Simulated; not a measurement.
Method: DFT PBE, scalar-relativistic, plane waves, PAW. Settings: cutoff 420 eV, Γ-centred meshes spaced at most about 0.3 Å⁻¹, and about 0.25 Å⁻¹ or finer for metals (2π included), Gaussian smearing. No spin polarisation.

These are static total energies at zero pressure.

Two forms of CdSe2 were relaxed alike.

A.

```yaml
crystal:
  lattice:
    - [2.14783, 1.24005, 5.13363]
    - [-2.14783, 1.24005, 5.13363]
    - [0.00000, -2.48011, 5.13363]
  atoms:
    - { symbol: Cd, position: [0.99982, 0.99982, 0.99982] }
    - { symbol: Se, position: [0.24699, 0.24699, 0.24699] }
    - { symbol: Se, position: [0.41989, 0.41989, 0.41989] }
```

B.

```yaml
crystal:
  lattice:
    - [3.72118, 0.00000, 0.00000]
    - [0.00000, 3.72118, 0.00000]
    - [0.00000, 0.00000, 5.45019]
  atoms:
    - { symbol: Cd, position: [0.00000, 0.00000, 0.00000] }
    - { symbol: Se, position: [0.50000, 0.50000, 0.26899] }
    - { symbol: Se, position: [0.50000, 0.50000, 0.73101] }
```

Question: Which form is favoured at zero pressure, and by what margin per atom?

Answer: A is lower, by 20 meV/atom. A has space group R3m (No. 160), 27.3 Å³/atom and no gap on its mesh; B has space group P4/mmm (No. 123), 25.2 Å³/atom and no gap. Counting Se atoms around Cd (those within 1.25 times the shortest such distance or 1.15 times the sum of covalent radii, 1.27 where that leaves under three), A has Cd 6 and B has Cd 8. B holds Se–Se pairs (shortest 2.52 Å); in A the shortest Se–Se distance is 2.66 Å, near bonding range too. Both come from invented guesses. The lowest form computed isn't among them: it has the pyrite type, space group Pa-3 (No. 205), 25.5 Å³/atom, is reached from a Materials Project cell and lies 275 meV/atom below the best shown.

For metals, differences of a few meV/atom aren't resolved. No dispersion correction is applied, so the spacing and binding between layers, chains or molecules are poorly described (R3m), and this can change margins and order among such cells. Cells relaxed within their symmetry can be saddle points. Some candidate types were left out of the draw beforehand, so a known form may be missing.
